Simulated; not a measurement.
# Candidates for a gate dielectric

Plane-wave DFT, PBE, scalar-relativistic PAW potentials, cutoff 420 eV, no spin-orbit coupling; no spin polarisation. Relaxed crystals; ε∞, Born charges and zone-centre modes by linear response, the static permittivity ε0 as ε∞ plus the sum over polar modes (harmonic, 0 K, means of the diagonal; stability checked at Γ only), gaps on the k mesh. A strong mode gives over 5 % of ε0 − ε∞. A star marks a structure that wasn't matched here to a measured phase, so it may never have been made and needn't be stable; unstarred phases aren't always the most stable ones.

| crystal | k mesh | gap (eV) | ε∞ | largest Born charge (e) | lowest strong polar mode (cm⁻¹) | ε0 |
| --- | --- | --- | --- | --- | --- | --- |
| BN (F-43m) | 12×12×12 | 4.46 | 4.61 | 1.91 | 1026 | 7.0 |
| ZrO₂ (Fm-3m) | 8×8×8 | 3.32 | 5.81 | 5.75 | 220 | 48.3 |
| AlN (F-43m) | 10×10×10 | 3.31 | 4.62 | 2.55 | 635 | 8.7 |
| YOF (R-3m) | 6×6×6 | 4.98 | 3.41 | 3.68 | 212 | 14.1 |
| Sc₃AlN₄ (P-43m)* | 6×6×6 | 2.45 | 6.30 | 3.00 | 509 | 12.3 |
| Al₂O₃ (R-3c) | 6×6×6 | 5.85 | 3.27 | 2.99 | 373 | 11.0 |

The lattice part ε0 − ε∞ is a sum over polar modes of terms that go as (mode charge)²/(Mω² V), with M the moving mass and V the cell volume. Mω² is the mode's spring constant, so weak springs, large Born charges and dense packing raise it. It is largest in ZrO₂ (Fm-3m) (42.5), although YOF (R-3m) has the lowest strong polar mode: frequency alone doesn't decide, since heavy atoms lower it without weakening the springs, and small charges or a roomy cell weaken the response.

Problem. How thick may each film be at an equivalent oxide thickness of 1 nm, and which holds back direct tunnelling best?

Solution. A film of permittivity κ = ε0 and thickness t has the capacitance of SiO₂ (κ = 3.9) of thickness t × 3.9/κ, so t = κ/3.9 nm: BN (F-43m) 1.8 nm, ZrO₂ (Fm-3m) 12.4 nm, AlN (F-43m) 2.2 nm, YOF (R-3m) 3.6 nm, Sc₃AlN₄ (P-43m)* 3.2 nm, Al₂O₃ (R-3c) 2.8 nm. The tunnelling current falls as exp(−2t√(2m*Φ)/ħ), so at fixed capacitance the exponent goes as κ√(m*Φ). Band offsets and tunnelling masses weren't computed; with a barrier in proportion to the gap and equal masses the measure is κ√E_g: ZrO₂ (Fm-3m) 88, YOF (R-3m) 31, Al₂O₃ (R-3c) 27, Sc₃AlN₄ (P-43m)* 19, AlN (F-43m) 16, BN (F-43m) 15. By it ZrO₂ (Fm-3m) leads, with the highest κ too. A real choice also needs offsets of over 1 eV to both bands of the channel, stability against it, and few traps; Kohn–Sham gaps are too small and ε∞ somewhat too large, and films are often amorphous or of another phase. Values over 25 (ZrO₂ (Fm-3m)) rest on soft modes, whose harmonic frequency hangs on volume and functional, and can be off by tens of per cent or more; films over some 5 nm leak through traps and over the barrier rather than by direct tunnelling, and let the drain field fringe into a short channel. Cubic ZrO₂ and HfO₂ are high-temperature phases, unstable at the zone boundary at 0 K; the monoclinic phase has about half the permittivity.

Cost: about 8.6 core-minutes for the runs cited, on Intel Xeon Platinum 8259CL (Skylake/Cascade Lake), Intel Xeon 6975P-C (Granite Rapids), AMD EPYC 9R45 (Zen 5) (shared hosts).